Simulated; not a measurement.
Relativity in LaHg2

```
La Hg
1.0
     4.95800    0.00000    0.00000
    -2.47900    4.29375    0.00000
     0.00000    0.00000    3.64000
La Hg
1 2
Direct
  0.00000 0.00000 0.00000
  0.33333 0.66667 0.50000
  0.66667 0.33333 0.50000
```

Atom numbers follow the list: La1, Hg2, Hg3.

The cell is COD entry 1523851, as deposited and not checked against the literature; nothing was relaxed.

One fixed cell is solved with PBE by frozen-core PAW under different relativistic treatments. Pressure is positive in compression.

Settings: a Γ-centred 8×8×9 k mesh, Fermi–Dirac smearing of 0.08 eV, cutoff 420 eV, no spin polarisation.

(1) Order the settings by the pressure that they give at this fixed cell, lowest first.
A. with spin–orbit coupling
B. scalar-relativistic

Answers

(1) A (2.51 GPa), B (3.47 GPa).

Of two timed runs behind this (inputs of 3 atoms), the shorter took 15 s of wall time and the longer 1.8 min, on one thread of Intel Xeon (where recorded). Some hosts were shared, so the times are rough. The program was a development build.
